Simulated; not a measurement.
## What moves the gap on the k mesh of CuI?

```yaml
crystal:
  lattice:
    - [0.00000, 3.03150, 3.03150]
    - [3.03150, 0.00000, 3.03150]
    - [3.03150, 3.03150, 0.00000]
  atoms:
    - { symbol: Cu, position: [0.75000, 0.75000, 0.75000] }
    - { symbol: I, position: [0.00000, 0.00000, 0.00000] }
```

Atom numbers follow the list: Cu1, I2.

The cell is COD entry 9004456, as deposited and not checked against the literature; nothing was relaxed. It differs from other determinations.

These are results of DFT, PBE, all-electron LAPW, scalar-relativistic, not measurements.

Numerical set-up: a Γ-centred 9×9×9 k mesh, Fermi–Dirac smearing of 0.03 eV, basis error target 1 meV/atom, no spin polarisation.

Spin–orbit coupling is off unless a change turns it on.

Spin–orbit coupling changes the gaps of such heavy atoms strongly.

In this reference run the gap on the k mesh is 1.12 eV. Each change below is made alone, on the same k mesh, with fractional coordinates held unless an atom is moved; x, y and z are the Cartesian axes.

(1) One change shifts the gap on the k mesh by +0.11 eV. Which?
A. xy engineering shear strain of +1.5 %
B. volume scaled by 0.98
C. volume scaled by 1.04
D. atom 1 (Cu) moved by (0.0693, 0.0693, 0.0693) Å
E. volume scaled by 1.02
F. volume scaled by 0.96

Answers

(1) F. The others give: xy engineering shear strain of +1.5 %, -0.02 eV; volume scaled by 0.98, +0.05 eV; volume scaled by 1.02, -0.05 eV; atom 1 (Cu) moved by (0.0693, 0.0693, 0.0693) Å, +0.02 eV; volume scaled by 1.04, -0.10 eV.

Time and hardware: 6 timed runs behind this (inputs of 2 atoms) took 18 to 76 s of wall time each (median 23 s), on one thread of Arm Neoverse V1 or Arm Neoverse V2. Launch command: `dft run input.yaml --threads 1 --pin off --max-ram 2048MiB --backend cpu --events-out ev --progress --plain --runs-dir out`. The hosts were shared, and the program was a development build.
